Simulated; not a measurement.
## Al2Pt: the effect of functional

Crystal: Al2Pt.

```xyz
3
Lattice="0.0000 2.9151 2.9151 2.9151 0.0000 2.9151 2.9151 2.9151 0.0000" Properties=species:S:1:pos:R:3 pbc="T T T"
Pt    0.0000    0.0000    0.0000
Al    4.3726    4.3726    4.3726
Al    1.4575    1.4575    1.4575
```

The cell isn't the ideal one: volume scaled by 0.96.

Alike in all runs:

```yaml
Program: an electronic-structure code
Task: single point
Potentials_or_basis: all-electron LAPW, scalar-relativistic
Basis_error_allowed: 0.002 eV/atom
k_mesh: 8 × 8 × 8
Occupations: fermi-dirac, width 0.05 eV
Spin: no spin polarisation
```

```csv
functional,cutoff,pressure (GPa)
LDA,245 eV (chosen from the basis error),1.8
PBEsol,244 eV (chosen from the basis error),?
r2SCAN,244 eV (chosen from the basis error),5.9
```

Problem. What does the run with functional PBEsol give?

Solution. Pressure 5.1 GPa.

Time and hardware: 3 timed runs behind this (inputs of 3 atoms) took 7.2 to 9.1 s of wall time each, on 2 threads of Arm Neoverse V1. The hosts were shared with other jobs. The program was a development build.
